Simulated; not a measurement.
# LuAs (Fm-3m): notebook

One crystal, LuAs, is run at these levels: PBE; tasks: single point.

All numbers are computed with an electronic-structure code; they aren't measurements. Logs are shortened: lines on timing, memory, paths and dates and some standing lists are left out, and cuts for length are marked.

### Step 1. The crystal as given

The structure is cubic, space group Fm-3m (No. 225). The conventional cell has a = 5.676 Å, b = 5.676 Å, c = 5.676 Å, α = 90.00°, β = 90.00°, γ = 90.00°. Lu (site symmetry m-3m) has 6 As at 2.84 Å as nearest neighbours. As (site symmetry m-3m) has 6 Lu at 2.84 Å as nearest neighbours.

The cell is a database's computed one.

### Step 2. Single point, PBE

The input, input.yaml:

```yaml
crystal:
  lattice:
    - [0.0, 2.838190747, 2.838190747]
    - [2.838190747, 0.0, 2.838190747]
    - [2.838190747, 2.838190747, 0.0]
  atoms:
    - { symbol: Lu, position: [0.5, 0.5, 0.5] }
    - { symbol: As, position: [0.0, 0.0, 0.0] }
hamiltonian:
  xc: pbe
  pseudopotentials: { kind: paw }
kpoints:
  mp_grid: { grid: [8, 8, 8] }
scf:
  occupations: { method: gaussian, width: 0.016 }
output:
  forces: true
  stress: true
  eigenvalues: true
```

Potentials or basis: built-in PAW.

Run with:

```
$ dft run input.yaml --threads 2 --pin off --max-ram 5632MiB --backend cpu --events-out ev --progress --plain --runs-dir out
```

What it wrote:

```text
Warning: RAYON_NUM_THREADS=2 ignored (pool sized by the plan → 2); use --threads N
Engine: dft, aarch64-unknown-linux-gnu
Pseudopotentials: kind: paw
Pseudopotential: Lu, paw, valence charge 25, recommended cutoff 420 eV (normal), Lu.paw
Pseudopotential: As, paw, valence charge 15, recommended cutoff 420 eV (normal), As.paw
Functional definition: PBE
  parameter kappa = 0.804
  parameter beta = 0.06672455060314922
  exchange = pbe_x(kappa = kappa, mu = beta*pi^2/3)
  correlation = pbe_c(beta = beta)
Crystal: 2 atoms, lattice volume = 45.725 Å³
Basis set: ecut = 420 eV, 893 PW (Γ), exchange–correlation on 54×54×54 points (8 copies of the dense FFT grid, shifted against one another)
Bands: 24, of which v1, the nominal top of the filled ones, is band 20 counted from 1 (19 counted from 0)
Symmetry: 48 space group operations
Space group: Fm-3m (ITA 225), of the structure as read, at distance tolerance 3.6e-5 Å
k-points: 29 of 512
Non-local potential: Lu, projectors of the file, l = 0: 3, l = 1: 2, l = 2: 2, l = 3: 3
Non-local potential: As, projectors of the file, l = 0: 2, l = 1: 2, l = 2: 3, l = 3: 1
PAW form: soft (Blöchl's): semilocal exchange-correlation on the pseudo side does not see the compensation charge
PAW one-centre angular grid: Lu, 590 points (default); XC on 64 Gauss nodes
PAW one-centre angular grid: As, 590 points (default); XC on 64 Gauss nodes
Initial density: superposition of atomic densities (neutral atoms: chi_scale 0, normalization atom), corrected by the library's trained network
Initial wavefunctions: pseudopotential atomic-orbital guess
Functional: x = pbe(κ = 0.804, μ = 0.2195149727645171), c = pbe(β = 0.06672455060314922)
SCF iter   1: F=—  HF=-19591.432311 eV  |F-HF|=—  |Δ(HF+E_count)|=         —  Δρ=8.27e-4  dr2=4.56e-4  ethr=1.77e-3  ⟨swp⟩=5.0  Hψ=3363  notcnv=0
preconditioner: auto → Kerker (q_TF=auto, 2.668 Å⁻¹)  [metal: Δε(μ)=0.000 eV  Ē_g=12.963 eV  σ=0.016 eV  W_gap=0.00  n_scr=14 (ndim 8)  ℏωp=29.1 eV  f_vac=0.000  D(μ)=1.65/eV (n_scr^D=14)]
SCF iter   2: F=—  HF=-19591.430479 eV  |F-HF|=—  |Δ(HF+E_count)|=   1.83e-3  Δρ=4.90e-4  dr2=1.34e-4  ethr=1.14e-6  ⟨swp⟩=3.1  Hψ=2222  notcnv=0  defer=1
SCF iter   3: F=—  HF=-19591.430488 eV  |F-HF|=—  |Δ(HF+E_count)|=   8.83e-6  Δρ=3.04e-4  dr2=5.72e-5  ethr=3.34e-7  ⟨swp⟩=2.0  Hψ=1237  notcnv=0  defer=1
SCF iter   4: F=—  HF=-19591.430475 eV  |F-HF|=—  |Δ(HF+E_count)|=   1.25e-5  Δρ=1.09e-4  dr2=3.31e-6  ethr=1.43e-7  ⟨swp⟩=2.1  Hψ=1312  notcnv=0  defer=1
SCF iter   5: F=—  HF=-19591.430475 eV  |F-HF|=—  |Δ(HF+E_count)|=   8.64e-7  Δρ=6.35e-5  dr2=8.85e-7  ethr=8.27e-9  ⟨swp⟩=2.1  Hψ=1281  notcnv=0  defer=1
SCF iter   6: F=—  HF=-19591.430475 eV  |F-HF|=—  |Δ(HF+E_count)|=   8.65e-7  Δρ=2.00e-5  dr2=1.17e-7  ethr=2.21e-9  ⟨swp⟩=3.0  Hψ=1368  notcnv=0  defer=1
SCF iter   7: F=-19591.430475 eV  HF=-19591.430475 eV  |F-HF|=1.74e-8  |Δ(HF+E_count)|=   7.92e-8  Δρ=5.99e-6  dr2=1.94e-8  ethr=2.50e-10  ⟨swp⟩=8.1  Hψ=4001  notcnv=0
SCF 1 converged in 7 iterations: F = -19591.430475 eV  dr2 = 1.94e-8
SCF converged after 7 iterations
Free energy (F): -19591.430475 eV
Harris-Foulkes:  -19591.430475 eV  (|F-HF|=1.74e-8)
Internal energy: -19591.430264 eV  (E = F + TS)
E sigma→0 (E₀):  -19591.430370 eV
Entropy (-TS):   -0.000212 eV (-0.106 meV/atom)
Fermi energy:    13.409012 eV
--- Per-component energies (eV) ---
  E_band       = -180.317236
  E_kinetic    = 523.790459
  E_local      = -8209.805482  (includes V_loc(G=0)·N_el)
  E_nonlocal   = -95.308758
  E_hartree    = 3677.691359
  E_xc         = -299.207281
  E_vxc        = -340.009373  (∫ρ·V_xc dr)
  E_paw        = -9208.887185  (= ΣΔE_a)
  E_vpaw       = 585.639790  (= ΣTr[D̂ρ^β])
  E_aug_tail   = 0.000036  (compensation charges beyond the density's cutoff)
  E_ewald      = -5979.703412
  E_smearing   = -0.000212  (= −TS)
  E_closure    = -0.000000  (closes the sum)
  Σ components = -19591.430475   (vs F -19591.430475, Δ=0.00e0)
--- Forces (eV/Å), atoms counted from 1 ---
  atom   1  Lu     0.00000000    -0.00000000     0.00000000
  atom   2  As     0.00000000    -0.00000000     0.00000000
  max |Σ_I F_I| component: 1.70e-28 eV/Å
--- Stress (GPa, compression-positive) ---
        0.856800      -0.000000      -0.000000
       -0.000000       0.856800      -0.000000
        0.000000      -0.000000       0.856800
  P = ⅓ Tr σ = 0.8568 GPa (8.568 kbar)
--- Band table (eV; the first three rows and the last of 29) ---
  k-point 0: bands = ["-42.5532", "-21.0369", "-21.0369", "-21.0208", "-21.0208", "-21.0208", "-13.2052", "-13.2052", "-13.2052", "1.9246", "8.6282", "8.6282", "8.6282", "8.6641", "8.7093", "8.7093", "8.7093", "14.1352", "14.1352", "14.1352", "15.0391", "15.0391", "15.0391", "15.9313"]
  k-point 1: bands = ["-42.5527", "-21.0372", "-21.0372", "-21.0208", "-21.0207", "-21.0207", "-13.2256", "-13.2062", "-13.2062", "2.1176", "8.6226", "8.6361", "8.6361", "8.6671", "8.7045", "8.7045", "8.7095", "12.5992", "13.2839", "13.2839", "15.3793", "15.3793", "15.4062", "16.9910"]
  k-point 2: bands = ["-42.5514", "-21.0379", "-21.0379", "-21.0207", "-21.0203", "-21.0203", "-13.2742", "-13.2088", "-13.2088", "2.6412", "8.6074", "8.6575", "8.6575", "8.6743", "8.6937", "8.6937", "8.7100", "10.6775", "12.2809", "12.2809", "15.6755", "16.0858", "16.0858", "18.8411"]
  k-point 28: bands = ["-42.5485", "-21.0378", "-21.0362", "-21.0202", "-21.0202", "-21.0189", "-13.2849", "-13.2849", "-13.2509", "3.5072", "8.6480", "8.6711", "8.6711", "8.6900", "8.6900", "8.6959", "8.7105", "10.7302", "10.7302", "10.7973", "16.5584", "16.5584", "16.8642", "18.6145"]
```

Run time: 1.2 s. Hardware: 2 threads of Arm Neoverse V1, shared host; peak memory 0.33 GiB.

Results:

| Property | Result |
| --- | --- |
| Free energy | -19591.4305 eV |
| Pressure | 0.9 GPa |
| Band gap on the k mesh | none (metal or under the smearing width) |

Spin-orbit coupling is left out, which matters for the levels of Lu.

### Step 3. Single point, PBE

Changes to input.yaml since step 2:

```diff
@@ -14,3 +14,3 @@
 scf:
-  occupations: { method: gaussian, width: 0.016 }
+  occupations: { method: gaussian, width: 0.017 }
 output:
```

Potentials or basis: built-in PAW.

Run with:

```
$ dft run input.yaml --threads 2 --pin off --max-ram 5632MiB --backend cpu --events-out ev --progress --plain --runs-dir out
```

Run time: 1.2 s. Hardware: 2 threads of Arm Neoverse V1, shared host; peak memory 0.33 GiB.

It converged, with:

```
Free energy            : -19591.4305 eV
Pressure               : 0.9 GPa
Band gap on the k mesh : none (metal or under the smearing width)
```

Levels at points of the mesh, in eV from the Fermi level:
```
             k point  band 16  band 17  band 18  band 19  band 20  band 21  band 22  band 23  band 24
  (0.00, 0.00, 0.00)    -4.70    -4.70     0.73     0.73     0.73     1.63     1.63     1.63     2.52
 (0.00, 0.00, -0.50)    -4.71    -4.70    -4.69    -2.01    -2.01     3.85     4.30     4.30     4.33
(0.00, -0.50, -0.50)    -4.72    -4.71    -3.20    -0.77    -0.77    -0.40     2.98     3.70     5.19
```

The run has no spin-orbit coupling, so splittings on Lu are missing.

### Step 4. Single point, PBE

Changes to input.yaml since step 3:

```diff
@@ -14,3 +14,3 @@
 scf:
-  occupations: { method: gaussian, width: 0.017 }
+  occupations: { method: gaussian, width: 0.018 }
 output:
@@ -19 +19,5 @@
   eigenvalues: true
+  write_density: true
+  write_potential: true
+  elf: true
+  volumetric_format: npy
```

Run with:

```
$ dft run input.yaml --threads 2 --pin off --max-ram 5632MiB --backend cpu --events-out ev --progress --plain --runs-dir out
```

Run time: 1.6 s. Hardware: 2 threads of Arm Neoverse V1, shared host; peak memory 0.34 GiB.

It converged, with:

| Quantity | Value |
| --- | --- |
| Free energy | -19591.4305 eV |
| Pressure | 0.9 GPa |
| Band gap on the k mesh | none (metal or under the smearing width) |

Levels at points of the mesh, in eV from the Fermi level:
```csv
k point,band 17,band 18,band 19,band 20,band 21,band 22,band 23,band 24
"(0.00, 0.00, 0.00)",-4.70,0.73,0.73,0.73,1.63,1.63,1.63,2.52
"(0.00, 0.00, -0.50)",-4.70,-4.69,-2.01,-2.01,3.85,4.30,4.30,4.33
"(0.00, -0.50, -0.50)",-4.71,-3.20,-0.77,-0.77,-0.40,2.98,3.70,5.19
```

The run has no spin-orbit coupling, so splittings on Lu are missing.

### Step 5. Overview

```tsv
smearing	gap on the mesh (eV)	pressure (GPa)
gaussian 0.016 eV	none	0.9
gaussian 0.017 eV	none	0.9
gaussian 0.018 eV	none	0.9
```

Alike in all rows: task single point; level PBE; potentials or basis built-in PAW; no spin polarisation; cell as given; k mesh 8 × 8 × 8; cutoff (eV) 420.

Every run on the cell as given and a fine mesh finds a metal.

Absolute energies hang on the potentials; compare differences alone.
